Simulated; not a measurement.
**Generalised stacking fault in SiW$_{3}$**

Theory: DFT PBE, scalar-relativistic, plane waves, PAW. Settings: plane waves to 420 eV, k-mesh 11×11×4 (Γ-centred), Gaussian smearing 0.15 eV. Spin–orbit coupling is left out, which can shift energies with elements as heavy as these. No spin polarisation. Energies are free energies at this smearing, counted from the undisturbed cell; pressure is positive in compression.

Reference structure (relaxed at this level; with this scan's settings it stands at 0.2 GPa; it needn't be the usual structure):

```xyz
16
Lattice="-2.6038 2.6038 -2.6038 -2.6038 -2.6038 2.6038 0.0000 10.4151 10.4151" Properties=species:S:1:pos:R:3 pbc="T T T"
Si   -2.6038    1.9528    1.9528
Si    0.0000    4.5566    4.5566
Si   -2.6038    7.1604    7.1604
Si    0.0000    9.7641    9.7641
W    -2.6038    1.9528   -0.6509
W    -2.6038    1.9528    4.5566
W    -2.6038    7.1604    4.5566
W    -2.6038    7.1604    9.7641
W    -2.6038   -0.6509    1.9528
W    -2.6038    4.5566    1.9528
W    -2.6038    4.5566    7.1604
W    -2.6038    9.7641    7.1604
W     0.0000    1.9528    1.9528
W    -2.6038    4.5566    4.5566
W     0.0000    7.1604    7.1604
W    -2.6038    9.7641    9.7641
```

The cut lies on the cell's a–b face, a (0 1 1) plane (indices in the standard cell, whose axes needn't be the Cartesian ones shown) of area 19.18 Å², between layers 1.84 Å apart. Vector c is tilted by f times 1·a + 1·b (length 5.208 Å) with the atoms' Cartesian places fixed: one unrelaxed fault a cell. The cell is metallic on the mesh throughout.

| f | γ (mJ/m²) | shear traction, the slope of γ along the slip (GPa) |
| --- | --- | --- |
| 0.0000 | 0 | 0.0 |
| 0.1000 | -581 | -16.7 |
| 0.2000 | -1251 | -7.0 |
| 0.4000 | -937 | 9.8 |

By symmetry 0.6000 repeats 0.4000, 0.8000 repeats 0.2000 in energy, with the opposite slope along the path. All sampled points lie below the start, which is a maximum or a slope along this line.

Cost: 4 runs of about 20 core-minutes in all, on Arm Neoverse V2 (shared hosts).